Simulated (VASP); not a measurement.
# CaSe (Fm-3m) in VASP: a series of runs

One crystal, CaSe, is run at these levels: PBEsol, r2SCAN, TB-mBJ, PBE; tasks: band structure.

Program: VASP 6.6.1. These are calculated values, not measurements. Logs are shortened: lines on timing, memory, paths and dates and some standing lists are left out, and cuts for length are marked.

**Experimental background.**

A printed reference work, monograph, original work of 1988 reports, for a bulk crystal of CaSe at 2 K: band gap 3.85 eV (indirect).

The results are compared with them further down.

## 1. The structure

Symmetry: Fm-3m, No. 225, cubic system. Conventional cell: a = 5.912 Å, b = 5.912 Å, c = 5.912 Å, α = 90.00°, β = 90.00°, γ = 90.00°. Se (site symmetry m-3m) is surrounded by 6 Ca at 2.96 Å. Ca (site symmetry m-3m) is surrounded by 6 Se at 2.96 Å.

## 2. Band structure, PBEsol

File POSCAR:

```
CaSe
1.0
    0.0000000000      2.9560000000      2.9560000000
    2.9560000000      0.0000000000      2.9560000000
    2.9560000000      2.9560000000      0.0000000000
Se Ca
1 1
Direct
    0.5000000000      0.5000000000      0.5000000000
    0.0000000000      0.0000000000      0.0000000000
```

File INCAR.step1:

```
PREC = Accurate
ENCUT = 520
EDIFF = 1E-6
ISMEAR = 0
SIGMA = 0.02
LREAL = False
LASPH = True
NELM = 100
ALGO = Normal
ISIF = 2
LWAVE = False
LCHARG = True
GGA = PS
```

File KPOINTS.step1:

```
regular mesh
0
Gamma
  8 8 8
```

File INCAR.step2:

```
PREC = Accurate
ENCUT = 520
EDIFF = 1E-6
ISMEAR = 0
SIGMA = 0.05
LREAL = False
LASPH = True
NELM = 100
ALGO = Normal
ISIF = 2
LWAVE = False
LCHARG = False
GGA = PS
ICHARG = 11
```

File KPOINTS.step2:

```
path GXWKGLUWLK,UX
15
line-mode
reciprocal
 0.0000000000  0.0000000000  0.0000000000  G
 0.5000000000  0.0000000000  0.5000000000  X

 0.5000000000  0.0000000000  0.5000000000  X
 0.5000000000  0.2500000000  0.7500000000  W

 0.5000000000  0.2500000000  0.7500000000  W
 0.3750000000  0.3750000000  0.7500000000  K

 0.3750000000  0.3750000000  0.7500000000  K
 0.0000000000  0.0000000000  0.0000000000  G

 0.0000000000  0.0000000000  0.0000000000  G
 0.5000000000  0.5000000000  0.5000000000  L

 0.5000000000  0.5000000000  0.5000000000  L
 0.6250000000  0.2500000000  0.6250000000  U

 0.6250000000  0.2500000000  0.6250000000  U
 0.5000000000  0.2500000000  0.7500000000  W

 0.5000000000  0.2500000000  0.7500000000  W
 0.5000000000  0.5000000000  0.5000000000  L

 0.5000000000  0.5000000000  0.5000000000  L
 0.3750000000  0.3750000000  0.7500000000  K

 0.6250000000  0.2500000000  0.6250000000  U
 0.5000000000  0.0000000000  0.5000000000  X
```

Potentials or basis: VASP PAW PBE potentials, release 64 (Se, Ca_sv).

On the command line:

```bash
$ cat potpaw_PBE.64/Se/POTCAR potpaw_PBE.64/Ca_sv/POTCAR > POTCAR
$ cp INCAR.step1 INCAR
$ cp KPOINTS.step1 KPOINTS
$ mpirun -np 1 vasp_std > vasp.out
$ cp INCAR.step2 INCAR
$ cp KPOINTS.step2 KPOINTS
$ mpirun -np 1 vasp_std > vasp.out
```

OUTCAR:

```text
PREC = Accurate
   ENCUT = 520
   EDIFF = 1E-6
   ISMEAR = 0
   LREAL = False
   LASPH = True
   NELM = 100
   ISIF = 2
   GGA = PS
   ICHARG = 11

 ion  position               nearest neighbor table
   1  0.500  0.500  0.500-   2 2.96   2 2.96   2 2.96   2 2.96   2 2.96   2 2.96
   2  0.000  0.000  0.000-   1 2.96   1 2.96   1 2.96   1 2.96   1 2.96   1 2.96

  LATTYP: Found a face centered cubic cell.
 ALAT       =     5.9120000000

  Lattice vectors:

 A1 = (   0.0000000000,   2.9560000000,   2.9560000000)
 A2 = (   2.9560000000,   0.0000000000,   2.9560000000)
 A3 = (   2.9560000000,   2.9560000000,   0.0000000000)

Analysis of symmetry for initial positions (statically):
=====================================================================
 Subroutine PRICEL returns:
 Original cell was already a primitive cell.

 Routine SETGRP: Setting up the symmetry group for a
 face centered cubic supercell.

 Subroutine GETGRP returns: Found 48 space group operations
 (whereof 48 operations were pure point group operations)
 out of a pool of 48 trial point group operations.

The static configuration has the point symmetry O_h .

Analysis of symmetry for dynamics (positions and initial velocities):
=====================================================================
 Subroutine PRICEL returns:
 Original cell was already a primitive cell.

 Routine SETGRP: Setting up the symmetry group for a
 face centered cubic supercell.

 Subroutine GETGRP returns: Found 48 space group operations
 (whereof 48 operations were pure point group operations)
 out of a pool of 48 trial point group operations.

The dynamic configuration has the point symmetry O_h .

 Subroutine INISYM returns: Found 48 space group operations
 (whereof 48 operations are pure point group operations),
 and found     1 'primitive' translations

----------------------------------------------------------------------------------------

                                     Primitive cell

  volume of cell :      51.6587

  direct lattice vectors                    reciprocal lattice vectors
     0.000000000  2.956000000  2.956000000    -0.169147497  0.169147497  0.169147497
     2.956000000  0.000000000  2.956000000     0.169147497 -0.169147497  0.169147497
     2.956000000  2.956000000  0.000000000     0.169147497  0.169147497 -0.169147497

  length of vectors
     4.180415290  4.180415290  4.180415290     0.292972058  0.292972058  0.292972058

  position of ions in fractional coordinates (direct lattice)
     0.500000000  0.500000000  0.500000000
     0.000000000  0.000000000  0.000000000

  ion indices of the primitive-cell ions
   primitive index   ion index
                 1           1
                 2           2

----------------------------------------------------------------------------------------

 KPOINTS: path GXWKGLUWLK,UX

Interpolating k-points between supplied coordinates.

 Line segments in fractional coordinates (reciprocal lattice):
    0.000000  0.000000  0.000000  ...  0.500000  0.000000  0.500000
    0.500000  0.000000  0.500000  ...  0.500000  0.250000  0.750000
    0.500000  0.250000  0.750000  ...  0.375000  0.375000  0.750000
    0.375000  0.375000  0.750000  ...  0.000000  0.000000  0.000000
    0.000000  0.000000  0.000000  ...  0.500000  0.500000  0.500000
    0.500000  0.500000  0.500000  ...  0.625000  0.250000  0.625000
    0.625000  0.250000  0.625000  ...  0.500000  0.250000  0.750000
    0.500000  0.250000  0.750000  ...  0.500000  0.500000  0.500000
    0.500000  0.500000  0.500000  ...  0.375000  0.375000  0.750000
    0.625000  0.250000  0.625000  ...  0.500000  0.000000  0.500000

 Generated    15 points on each line segment, for a total of    150 k-points:

 Following reciprocal coordinates:
            Coordinates               Weight
  0.000000  0.000000  0.000000      0.006667
  0.035714  0.000000  0.035714      0.006667
  0.071429  0.000000  0.071429      0.006667
  0.107143  0.000000  0.107143      0.006667
  0.142857  0.000000  0.142857      0.006667
  0.178571  0.000000  0.178571      0.006667
[... 16 lines left out ...]
  0.500000  0.125000  0.625000      0.006667
  0.500000  0.142857  0.642857      0.006667
 [... further k-points ...]
   k-points           NKPTS =    150   k-points in BZ     NKDIM =    150   number of bands    NBANDS=     12
   number of dos      NEDOS =    301   number of ions     NIONS =      2
   total plane-waves  NPLWV =  32768
   dimension x,y,z NGX =    32 NGY =   32 NGZ =   32
   dimension x,y,z NGXF=    64 NGYF=   64 NGZF=   64
   ions per type =               1   1
   NGX,Y,Z   is equivalent  to a cutoff of  12.73, 12.73, 12.73 a.u.
   NGXF,Y,Z  is equivalent  to a cutoff of  25.45, 25.45, 25.45 a.u.
 SYSTEM =  unknown system
   PREC   = accura    normal or accurate (medium, high low for compatibility)
   ISTART =      0    job   : 0-new  1-cont  2-samecut
   ICHARG =     11    charge: 1-file 2-atom 10-const
   ISPIN  =      1    spin polarized calculation?
   LNONCOLLINEAR =      F non collinear calculations
   LSORBIT =      F    spin-orbit coupling
   LASPH  =      T    aspherical Exc in radial PAW
   ENCUT  =  520.0 eV  38.22 Ry    6.18 a.u.   7.77  7.77  7.77*2*pi/ulx,y,z
   NELM   =    100;   NELMIN=  2; NELMDL=  0     # of ELM steps
   EDIFF  = 0.1E-05   stopping-criterion for ELM
   LREAL  =      F    real-space projection
   EDIFFG = 0.1E-04   stopping-criterion for IOM
   NSW    =      0    number of steps for IOM
   IBRION =     -1    ionic relax: 0-MD 1-quasi-New 2-CG
   NFREE  =      0    steps in history (QN), initial steepest desc. (CG)
   ISIF   =      2    stress and relaxation
   ISYM   =      2    0-nonsym 1-usesym 2-fastsym
   POTIM  = 0.5000    time-step for ionic-motion
   TEBEG  =    0.0;   TEEND  =   0.0 temperature during run
   PSTRESS=    0.0 pullay stress
   NELECT =      16.0000    total number of electrons
   NUPDOWN=      -1.0000    fix difference up-down
   EMIN   =  10.00;   EMAX   =-10.00  energy-range for DOS
   EFERMI =   0.00;   METHOD = LEGACY
   ISMEAR =     0;   SIGMA  =   0.05  broadening in eV -4-tet -1-fermi 0-gaus
   EFERMI_NEDOS =   21; number of points for ismear=-14 and -15
   IALGO  =     38    algorithm
   IMIX   =      4    mixing-type and parameters
     AMIX     =   0.40;   BMIX     =  1.00
     AMIX_MAG =   1.60;   BMIX_MAG =  1.00
  volume/ion in A,a.u.               =      25.83       174.30
  Fermi-wavevector in a.u.,A,eV,Ry     =   1.107645  2.093145 16.692666  1.226876
  Thomas-Fermi vector in A             =   2.244161
   LORBIT       =      0    0 simple, 1 ext, 2 COOP (PROOUT), +10 PAW based schemes
   GGA     = PS    functional components
   LHFCALC =     F    Hartree Fock is set to
   AEXX    =    0.0000 exact exchange contribution
   IVDW    =     0    specifies the selected vdW correction
   LEPSILON=     F    determine dielectric tensor
   LRPA    =     F    only Hartree local field effects (RPA)
 non-spin polarized calculation
 Gauss-broadening in eV      SIGMA  =   0.05
  energy-cutoff  :      520.00
  volume of cell :       51.66
 maximum number of plane-waves:      1411
 NGX is ok and might be reduce to    32

 number of electron      15.9999998 magnetization

 Free energy of the ion-electron system (eV)
  ---------------------------------------------------
  ext. energy  EPLUGINS =         0.00000000
  ---------------------------------------------------
  free energy    TOTEN  =        -9.87091332 eV

  energy without entropy =       -9.87091332  energy(sigma->0) =       -9.87091332

 E-fermi :   2.6934     XC(G=0):  -9.3340

 val. band max:        2.3538933076   @ k =   0.0000   0.0000   0.0000
 cond. band min:       4.2772022244   @ k =   0.5000   0.0000   0.5000
 fundamental gap:      1.9233089168
 Fermi energy:         2.6933866494

 k-point     1 :       0.0000    0.0000    0.0000
  band No.  band energies     occupation
      1     -37.1810      2.00000
      2     -18.2559      2.00000
      3     -18.2559      2.00000
      4     -18.2559      2.00000
      5      -9.4767      2.00000
      6       2.3539      2.00000
      7       2.3539      2.00000
      8       2.3539      2.00000
      9       5.5451      0.00000
     10       6.0024      0.00000
     11       6.0024      0.00000
     12       6.0024      0.00000

 k-point     2 :       0.0357    0.0000    0.0357
  band No.  band energies     occupation
      1     -37.1809      2.00000
      2     -18.2574      2.00000
      3     -18.2564      2.00000
      4     -18.2564      2.00000
      5      -9.4661      2.00000
      6       2.2320      2.00000
      7       2.3306      2.00000
      8       2.3306      2.00000
      9       5.6433      0.00000
     10       5.9700      0.00000
     11       6.0534      0.00000
     12       6.0534      0.00000

 k-point     3 :       0.0714    0.0000    0.0714
  band No.  band energies     occupation
      1     -37.1806      2.00000
      2     -18.2617      2.00000
      3     -18.2576      2.00000
      4     -18.2576      2.00000
      5      -9.4350      2.00000
      6       1.9256      2.00000
      7       2.2656      2.00000
      8       2.2656      2.00000
      9       5.8505      0.00000
     10       5.8774      0.00000
     11       6.2000      0.00000
     12       6.2001      0.00000

 k-point     4 :       0.1071    0.0000    0.1071
  band No.  band energies     occupation
      1     -37.1800      2.00000
      2     -18.2685      2.00000
      3     -18.2597      2.00000
      4     -18.2597      2.00000
      5      -9.3863      2.00000
      6       1.5373      2.00000
      7       2.1706      2.00000
      8       2.1706      2.00000
      9       5.7366      0.00000
     10       6.0483      0.00000
     11       6.4262      0.00000
     12       6.4272      0.00000

 k-point     5 :       0.1429    0.0000    0.1429
  band No.  band energies     occupation
      1     -37.1792      2.00000
      2     -18.2771      2.00000
      3     -18.2624      2.00000
      4     -18.2624      2.00000
      5      -9.3238      2.00000
      6       1.1389      2.00000
      7       2.0592      2.00000
      8       2.0592      2.00000
      9       5.5631      0.00000
     10       6.2202      0.00000
     11       6.7102      0.00000
     12       6.7150      0.00000
[... 228 lines left out ...]
      1     -37.1716      2.00000
      2     -18.3384      2.00000
      3     -18.2945      2.00000
      4     -18.2925      2.00000
      5      -8.8635      2.00000
      6      -0.1413      2.00000
      7       1.1533      2.00000
      8       1.1646      2.00000
      9       4.7266      0.00000
     10       7.3998      0.00000
     11       7.9503      0.00000
     12       8.2234      0.00000

 k-point    22 :       0.5000    0.1071    0.6071
  band No.  band energies     occupation
      1     -37.1716      2.00000
      2     -18.3367      2.00000
      3     -18.2962      2.00000
      4     -18.2933      2.00000
      5      -8.8539      2.00000
      6      -0.1110      2.00000
      7       1.0635      2.00000
      8       1.0812      2.00000
      9       4.9014      0.00000
     10       7.4188      0.00000
     11       8.1087      0.00000
     12       8.1345      0.00000

 k-point    23 :       0.5000    0.1250    0.6250
  band No.  band energies     occupation
      1     -37.1716      2.00000
      2     -18.3348      2.00000
      3     -18.2981      2.00000
      4     -18.2941      2.00000
      5      -8.8436      2.00000
      6      -0.0752      2.00000
      7       0.9689      2.00000
      8       0.9967      2.00000
      9       5.0946      0.00000
     10       7.4397      0.00000
     11       8.0199      0.00000
     12       8.1819      0.00000

 k-point    24 :       0.5000    0.1429    0.6429
  band No.  band energies     occupation
      1     -37.1716      2.00000
      2     -18.3326      2.00000
      3     -18.3003      2.00000
      4     -18.2949      2.00000
      5      -8.8333      2.00000
      6      -0.0336      2.00000
      7       0.8722      2.00000
      8       0.9150      2.00000
      9       5.3030      0.00000
     10       7.4618      0.00000
     11       7.8887      0.00000
     12       8.1910      0.00000

 [... further k-points ...]
[... 5 lines left out ...]
  --------------------------------------------------------------------------------------
  -------------------------------------------------------------------------------------
  Total        0.6775154      0.6775154      0.6775154     -0.0000000     -0.0000000      0.0000000
  in kB       21.0129236     21.0129236     21.0129236     -0.0000000     -0.0000000      0.0000000
  external PRESSURE =      21.0129236 kB  Pullay stress =       0.0000000 kB

 VOLUME and BASIS-vectors are now :
 -----------------------------------------------------------------------------
  energy-cutoff  :      520.00
  volume of cell :       51.66
      direct lattice vectors                 reciprocal lattice vectors
     0.000000000  2.956000000  2.956000000    -0.169147497  0.169147497  0.169147497
     2.956000000  0.000000000  2.956000000     0.169147497 -0.169147497  0.169147497
     2.956000000  2.956000000  0.000000000     0.169147497  0.169147497 -0.169147497

 POSITION                                       TOTAL-FORCE (eV/Angst)
 -----------------------------------------------------------------------------------
      2.95600      2.95600      2.95600         0.000000      0.000000      0.000000
      0.00000      0.00000      0.00000         0.000000      0.000000      0.000000
 -----------------------------------------------------------------------------------
    total drift:                                0.000000     -0.000000     -0.000000

  FREE ENERGIE OF THE ION-ELECTRON SYSTEM (eV)
  ---------------------------------------------------
  free  energy   TOTEN  =        -9.8709133234 eV

  energy  without entropy=       -9.8709133234  energy(sigma->0) =       -9.87091332
```

It took 53 s on 1 thread of Intel Xeon Platinum 8488C (Sapphire Rapids), shared host; peak memory 0.25 GiB.

What came out:

```
Band gap on the k mesh  : 1.92 eV, indirect (least direct gap 2.87 eV)
Band gap along the path : 1.92 eV, indirect (least direct gap 2.87 eV)
```

Levels at the corners of the path, in eV from the valence-band top:
```tsv
point	band 6	band 7	band 8	band 9	band 10	band 11
Γ	0.00	0.00	0.00	3.19	3.65	3.65
X	-2.56	-0.95	-0.95	1.92	4.94	5.04
X	-2.56	-0.95	-0.95	1.92	4.94	5.04
W	-2.02	-2.02	-1.70	4.35	4.35	5.20
W	-2.02	-2.02	-1.70	4.35	4.35	5.20
K	-2.30	-2.09	-1.13	3.19	5.68	5.71
K	-2.30	-2.09	-1.13	3.19	5.65	5.71
Γ	0.00	0.00	0.00	3.19	3.65	3.65
Γ	0.00	0.00	0.00	3.19	3.65	3.65
L	-3.34	-1.22	-1.22	4.38	5.45	5.49
L	-3.34	-1.22	-1.22	4.38	5.45	5.49
U	-2.30	-2.09	-1.13	3.19	5.65	5.71
U	-2.30	-2.09	-1.13	3.19	5.66	5.71
W	-2.02	-2.02	-1.70	4.35	4.35	5.20
W	-2.02	-2.02	-1.70	4.35	4.35	5.20
L	-3.34	-1.22	-1.22	4.38	5.45	5.49
L	-3.34	-1.22	-1.22	4.38	5.45	5.49
K	-2.30	-2.09	-1.13	3.19	5.68	5.71
U	-2.30	-2.09	-1.13	3.19	5.65	5.71
X	-2.56	-0.95	-0.95	1.92	4.94	5.04
```

Caveat: the log is that of the step along the path at fixed density, whose energy, stress, charges and moments have no meaning; the PAW data sets were made with another functional, which shifts forces and pressure a little.

## 3. Band structure, r2SCAN

File INCAR:

```
PREC = Accurate
ENCUT = 520
EDIFF = 1E-6
ISMEAR = 0
SIGMA = 0.02
LREAL = False
LASPH = True
NELM = 100
ALGO = Normal
ISIF = 2
LWAVE = False
LCHARG = False
METAGGA = R2SCAN
LMIXTAU = True
```

File KPOINTS:

```
regular mesh
0
Gamma
  8 8 8
```

POSCAR is that of step 2.

File KPOINTS_OPT:

```
path GXWKGLUWLK,UX
15
line-mode
reciprocal
 0.0000000000  0.0000000000  0.0000000000  G
 0.5000000000  0.0000000000  0.5000000000  X

 0.5000000000  0.0000000000  0.5000000000  X
 0.5000000000  0.2500000000  0.7500000000  W

 0.5000000000  0.2500000000  0.7500000000  W
 0.3750000000  0.3750000000  0.7500000000  K

 0.3750000000  0.3750000000  0.7500000000  K
 0.0000000000  0.0000000000  0.0000000000  G

 0.0000000000  0.0000000000  0.0000000000  G
 0.5000000000  0.5000000000  0.5000000000  L

 0.5000000000  0.5000000000  0.5000000000  L
 0.6250000000  0.2500000000  0.6250000000  U

 0.6250000000  0.2500000000  0.6250000000  U
 0.5000000000  0.2500000000  0.7500000000  W

 0.5000000000  0.2500000000  0.7500000000  W
 0.5000000000  0.5000000000  0.5000000000  L

 0.5000000000  0.5000000000  0.5000000000  L
 0.3750000000  0.3750000000  0.7500000000  K

 0.6250000000  0.2500000000  0.6250000000  U
 0.5000000000  0.0000000000  0.5000000000  X
```

Potentials or basis: VASP PAW PBE potentials, release 64 (Se, Ca_sv).

On the command line:

```bash
$ cat potpaw_PBE.64/Se/POTCAR potpaw_PBE.64/Ca_sv/POTCAR > POTCAR
$ mpirun -np 1 vasp_std > vasp.out
```

Run time: 2.7 min. Hardware: 1 thread of Intel Xeon Platinum 8488C (Sapphire Rapids), shared host; peak memory 0.19 GiB.

It converged, with:

```yaml
Free_energy: -25.9769 eV
Pressure: 0.9 GPa
Band_gap_on_the_k_mesh: 2.49 eV, indirect (least direct gap 3.44 eV)
Band_gap_along_the_path: 2.49 eV, indirect (least direct gap 3.44 eV)
```

Levels at the corners of the path, in eV from the valence-band top:
```
point  band 6  band 7  band 8  band 9  band 10  band 11
    Γ    0.00    0.00    0.00    4.15     4.23     4.23
    X   -2.55   -0.95   -0.95    2.49     5.62     5.82
    X   -2.55   -0.95   -0.95    2.49     5.62     5.82
    W   -1.99   -1.99   -1.67    4.94     4.94     5.90
    W   -1.99   -1.99   -1.67    4.94     4.94     5.90
    K   -2.27   -2.04   -1.12    3.78     6.33     6.33
    K   -2.27   -2.04   -1.12    3.78     6.33     6.33
    Γ    0.00    0.00    0.00    4.15     4.23     4.23
    Γ    0.00    0.00    0.00    4.15     4.23     4.23
    L   -3.28   -1.19   -1.19    5.12     6.10     6.12
    L   -3.28   -1.19   -1.19    5.12     6.10     6.12
    U   -2.27   -2.04   -1.12    3.78     6.33     6.33
    U   -2.27   -2.04   -1.12    3.78     6.33     6.33
    W   -1.99   -1.99   -1.67    4.94     4.94     5.90
    W   -1.99   -1.99   -1.67    4.94     4.94     5.90
    L   -3.28   -1.19   -1.19    5.12     6.10     6.12
    L   -3.28   -1.19   -1.19    5.12     6.10     6.12
    K   -2.27   -2.04   -1.12    3.78     6.33     6.33
    U   -2.27   -2.04   -1.12    3.78     6.33     6.33
    X   -2.55   -0.95   -0.95    2.49     5.62     5.82
```

Caveat: the PAW data sets were made with another functional, which shifts forces and pressure a little.

(Part 1 of 2 ends here.)
